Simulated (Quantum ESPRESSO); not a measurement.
Crystal: SiO2.

```xyz
12
Lattice="-5.1085 3.9790 2.4783 5.1085 -3.9790 2.4783 5.1085 3.9790 -2.4783" Properties=species:S:1:pos:R:3 pbc="T T T"
Si    4.0681   -2.8378    2.4783
Si    1.0404    6.8167    0.0000
Si    6.1489    1.1412    0.0000
Si   -1.0404    2.8378    2.4783
O     0.0000    0.0000    4.4891
O     0.0000    3.9790    2.0108
O     7.6628    0.6006   -0.2060
O    -2.5543    3.3784    2.2722
O     4.2980   -1.5167    1.5624
O     5.9190    1.5167    1.5624
O     5.9190    2.4623   -0.9158
O    -0.8105    1.5167    1.5624
```

Base run:

```yaml
Program: Quantum ESPRESSO 7.5
Functional: LDA
Potentials_or_basis: GBRV 1.5 LDA
Cutoff: 612 eV
Density_cutoff: 4898 eV
k_mesh: 6 × 6 × 6
Occupations: fermi-dirac, width 0.05 eV
Spin: no spin polarisation
```

Its results: band gap on the k mesh 5.64 eV, indirect (least direct gap 5.93 eV); pressure -2.0 GPa; largest force 0.415 eV/Å.

Question: The run is repeated on the same cell with these changes: functional from LDA to PBEsol; potentials or basis from GBRV 1.5 LDA to GBRV 1.5 PBEsol. What comes out?

Answer: Band gap on the k mesh 5.75 eV, indirect (least direct gap 6.03 eV); pressure 1.2 GPa; largest force 0.286 eV/Å.

Caveats: some levels on the path didn't converge (some runs).

Not every run made on this cell is shown here.

Wall times with 12 atoms in the input: PBEsol band structure, 10 min; LDA band structure, 11 min. They ran on 2 MPI ranks of Arm Neoverse V1. This isn't a like-for-like benchmark. The hosts were shared with other jobs.
